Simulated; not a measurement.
# How the functional moves the response of MgO (Fm-3m) (PBEsol, r²SCAN and LDA)

```
Mg O
1.0
     0.00000    2.10714    2.10714
     2.10714    0.00000    2.10714
     2.10714    2.10714    0.00000
Mg O
1 1
Direct
  0.00000 0.00000 0.00000
  0.50000 0.50000 0.50000
```

This cell (9.36 Å³ an atom) was relaxed by PAW under PBEsol, and each functional gets its own cell relaxed so. Quantity: harmonic phonons by finite displacements (no LO-TO term; negative means unstable), on a 2×2×2 q mesh.

Runs: (1) PBEsol, all-electron LAPW, scalar-relativistic; k mesh 8×8×8, fixed occupations, basis error target 1 meV/atom. (2) r²SCAN, all-electron LAPW, scalar-relativistic; k mesh 8×8×8, fixed occupations, basis error target 1 meV/atom. (3) LDA, all-electron LAPW, scalar-relativistic; k mesh 10×10×10, fixed occupations, basis error target 1 meV/atom.

Under PBEsol: highest mode = 556 cm⁻¹, lowest at L = 271 cm⁻¹, lowest at X = 284 cm⁻¹, highest at Γ = 386 cm⁻¹.

Task: Which way does r²SCAN move the volume, and by how much?

Result: a = 4.204 Å, 9.29 Å³ an atom: 0.7 % smaller.

Task: What does r²SCAN give for these quantities?

Result: 

| quantity | PBEsol | r²SCAN | change |
| --- | --- | --- | --- |
| highest mode | 556 cm⁻¹ | 580 cm⁻¹ | +4 % |
| lowest at L | 271 cm⁻¹ | 278 cm⁻¹ | +3 % |
| lowest at X | 284 cm⁻¹ | 296 cm⁻¹ | +4 % |
| highest at Γ | 386 cm⁻¹ | 398 cm⁻¹ | +3 % |

Task: Which way does LDA move the volume, and by how much?

Result: a = 4.159 Å, 8.99 Å³ an atom: 3.9 % smaller.

Task: What does LDA give for these quantities?

Result: 

| quantity | PBEsol | LDA | change |
| --- | --- | --- | --- |
| highest mode | 556 cm⁻¹ | 576 cm⁻¹ | +4 % |
| lowest at L | 271 cm⁻¹ | 285 cm⁻¹ | +5 % |
| lowest at X | 284 cm⁻¹ | 292 cm⁻¹ | +3 % |
| highest at Γ | 386 cm⁻¹ | 410 cm⁻¹ | +6 % |

Wall-clock times, where recorded: PBEsol phonon run, 80 s on 2 threads; LDA phonon run, 2.2 min on 2 threads; r2SCAN phonon run, 3.1 min on one thread. They ran on Arm Neoverse V1. Launch command of the longest: `dft run input.yaml --threads 1 --pin off --max-ram 3072MiB --backend cpu --events-out ev --progress --plain --runs-dir out`. The times give a sense of scale, and aren't a controlled comparison. The hosts were shared with other jobs. The program was a development build.
